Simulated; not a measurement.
## VP$_{4}$: settings compared

Run with:

```bash
dft run input.yaml --threads 1 --pin off --max-ram 2560MiB --backend cpu --events-out ev --progress --plain --runs-dir out
```

input.yaml:

```yaml
crystal:
  lattice:
    - [5.303524, 0.0, 0.0]
    - [2.651762, -5.545052, 0.0]
    - [2.112122, 0.0, -5.539797]
  atoms:
    - { symbol: P, position: [0.49914, 0.55312, 0.8114] }
    - { symbol: P, position: [0.94774, 0.55312, 0.6886] }
    - { symbol: P, position: [0.50086, 0.44688, 0.1886] }
    - { symbol: P, position: [0.05226, 0.44688, 0.3114] }
    - { symbol: V, position: [0.06271, 0.87458, 0.75] }
    - { symbol: V, position: [0.93729, 0.12542, 0.25] }
    - { symbol: P, position: [0.36728, 0.81884, 0.322] }
    - { symbol: P, position: [0.81388, 0.81884, 0.178] }
    - { symbol: P, position: [0.63272, 0.18116, 0.678] }
    - { symbol: P, position: [0.18612, 0.18116, 0.822] }
  symmetry: { tolerance: 0.0003 }
kpoints:
  mp_grid: { grid: [4, 4, 3], shift: [0, 0, 0] }
magnetization:
  spin_polarized: false
scf:
  occupations: { method: fermi_dirac }
hamiltonian:
  pseudopotentials: { kind: paw }
  xc: pbe
basis:
  ecutwfc: 420
output:
  forces: true
  stress: true
  eigenvalues: true
  write_density: true
  write_potential: true
  elf: true
  volumetric_format: npy
```

Origin of the cell: a database entry, scaled a little.

The smearing width isn't typed, so it takes its default of 0.1 eV.

Output of this run (shortened):

```
SCF iter   1: F=—  HF=-11874.030595 eV  Δρ=5.21e-3  dr2=5.41e-2
SCF iter   2: F=—  HF=-11874.028968 eV  Δρ=1.95e-3  dr2=4.94e-3
SCF iter   3: F=—  HF=-11874.029645 eV  Δρ=6.03e-4  dr2=4.88e-4
SCF iter   4: F=—  HF=-11874.029773 eV  Δρ=9.34e-5  dr2=2.56e-5
SCF iter   5: F=—  HF=-11874.029781 eV  Δρ=3.61e-5  dr2=4.05e-6
SCF iter   6: F=—  HF=-11874.029781 eV  Δρ=1.24e-5  dr2=4.91e-7
SCF iter   7: F=-11874.029781 eV  HF=-11874.029781 eV  Δρ=4.26e-6  dr2=3.22e-8
SCF 1 converged in 7 iterations: F = -11874.029781 eV  dr2 = 3.22e-8
SCF converged after 7 iterations
Free energy (F): -11874.029781 eV
Harris-Foulkes:  -11874.029781 eV  (|F-HF|=1.43e-8)
Internal energy: -11873.870825 eV  (E = F + TS)
E sigma→0 (E₀):  -11873.950303 eV
Entropy (-TS):   -0.158957 eV (-15.896 meV/atom)
Fermi energy:    10.017564 eV
--- Per-component energies (eV) ---
  E_band       = -335.625738
  E_kinetic    = 1241.014123
  E_local      = -3520.941251  (includes V_loc(G=0)·N_el)
  E_nonlocal   = 176.337345
  E_hartree    = 1522.811188
  E_xc         = -755.940020
  E_vxc        = -821.357676  (∫ρ·V_xc dr)
  E_paw        = -6780.262965  (= ΣΔE_a)
  E_vpaw       = -456.296749  (= ΣTr[D̂ρ^β])
  E_aug_tail   = 0.000559  (compensation charges beyond the density's cutoff)
  E_ewald      = -3756.889803
  E_smearing   = -0.158957  (= −TS)
  Σ components = -11874.029781   (vs F -11874.029781, Δ=0.00e0)
--- Forces (eV/Å), atoms counted from 1 ---
  atom   1  P     -0.257843    -0.148129     0.042821
  atom   2  P      0.257843    -0.148129    -0.042821
  atom   3  P      0.257843     0.148129    -0.042821
[… 2 lines left out …]
  atom   6  V      0.000000     0.053793     0.000000
  atom   7  P     -0.293542    -0.203511    -0.179225
  atom   8  P      0.293542    -0.203511     0.179225
  atom   9  P      0.293542     0.203511     0.179225
  atom  10  P     -0.293542     0.203511    -0.179225
  max |Σ_I F_I| component: 5.55e-17 eV/Å
--- Stress (GPa, compression-positive) ---
       -1.849779      -0.000000       0.519300
       -0.000000      -2.567971       0.000000
        0.519298       0.000000      -2.988539
  P = ⅓ Tr σ = -2.4688 GPa (-24.688 kbar)
```

The same input was run again with these changes:

1. `scf.occupations.method` fermi_dirac → tetrahedron_uncorrected; `basis.ecutwfc` 420 → "14.7 Ry"; `accuracy` default → medium
2. `total_charge` default → 1
3. `basis.xc_grid` default → 3; `hamiltonian.xc` pbe → r2scan
4. `scf.occupations.method` fermi_dirac → gaussian; `scf.occupations.width` default → 0.001; `hamiltonian.dispersion` default → d3bjatm

```csv
run,end,SCF iterations,P (GPa),max force component (eV/Å),moment (μB),ΔE(σ→0) (meV/atom)
base,converged,7,-2.47,0.294,–,0
1,converged,9,-5.01,0.419,–,1823.34
2,converged,9,–,0.209,–,–
3,converged,8,-3.84,0.250,–,–
4,converged,7,-6.64,0.259,–,–
```

Energies are compared only where functional, datasets, charge and starting cell are the same.

Not properties of the system: run 1 (too coarse or loose: `basis.ecutwfc` = "14.7 Ry").

Caveats of the base run: no spin polarisation, so a magnetic state may lie lower; the k mesh is coarse if the cell is a metal.

Run 1: the cutoff lies below the datasets' advice.
Run 2: charged cell with a uniform background, whose pressure depends on convention.
Run 3: the cutoff lies below the datasets' advice.

The base run ran for 7.3 s on 1 thread of Intel(R) Xeon(R) Platinum 8375C CPU @ 2.90GHz (Ice Lake), on a shared host, peak memory 0.49 GiB, from the program's own first density.
